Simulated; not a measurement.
Runs of the program on BaSi2. It takes space group P-3m1 (No. 164, trigonal). The conventional cell has a = 4.062 Å, b = 4.062 Å, c = 5.409 Å, α = 90.00°, β = 90.00°, γ = 120.00°. Around Ba (site symmetry -3m) lie 6 Si at 3.33 Å. Si (site symmetry 3m) has 3 Si at 2.45 Å as nearest neighbours. The cell is a database's computed one.

```csv
task,level,spin,cell,k mesh,points for each segment of the path,gap on the mesh (eV),pressure (GPa),relaxed volume (Å³/atom),largest force (eV/Å)
band structure,LDA,"SOC, no magnetisation",as given,6 × 6 × 4,14,none,-3.7,-,0.08
band structure,revPBE,off,as given,8 × 8 × 5,14,none,0.8,-,0.09
band structure,RPBE,off,as given,8 × 8 × 5,14,none,1.2,-,0.08
band structure,PBEsol,"SOC, no magnetisation",as given,6 × 6 × 4,14,none,-2.5,-,0.10
relaxation of cell and atoms,revPBE,off,relaxed,8 × 8 × 5,-,none,0.0,(a),-
band structure,BLYP,off,as given,8 × 8 × 5,14,none,(b),-,0.25
band structure,PBEsol,off,as given,8 × 8 × 5,14,none,-2.4,-,(d)
relaxation of cell and atoms,PBEsol,off,relaxed,8 × 8 × 5,-,-,0.0,(c),-
relaxation of cell and atoms,RPBE,off,relaxed,8 × 8 × 5,-,-,0.0,26.35,-
```

Alike in all rows: potentials or basis built-in PAW; cutoff (eV) 420; smearing fermi-dirac 0.05 eV.

**Question.** Fill in the values left out.

**Answer.** (a) 26.14; (b) 3.0; (c) 24.55; (d) 0.07.

Caveats: the PAW data sets come from PBE, with cores solved anew for the run's functional, which leaves a small shift of forces and pressure; spin-orbit coupling is left out, which moves the levels of the heavy elements (some runs); the plane-wave basis is chosen anew once the cell has moved, so the energies of steps on either side of that aren't comparable (some runs).

A k mesh can miss the band edges, and rows without SOC leave out spin-orbit coupling on Ba.

A gap of «none» marks a metal or a gap under the smearing width.

Time and hardware: 9 timed runs behind this (inputs of 3 atoms) took 1.7 to 15 s of wall time each (median 3.1 s), on 2 threads of Intel Xeon 6975P-C (Granite Rapids). Of these: RPBE band structure, 1.7 s; PBEsol band structure, 1.8 s; revPBE band structure, 2.3 s; revPBE cell relaxation, 3.4 s; PBEsol cell relaxation, 3.8 s; LDA band structure with spin-orbit coupling, 15 s. Each time covers all that its run computed. The hosts were shared, and the program was a development build.
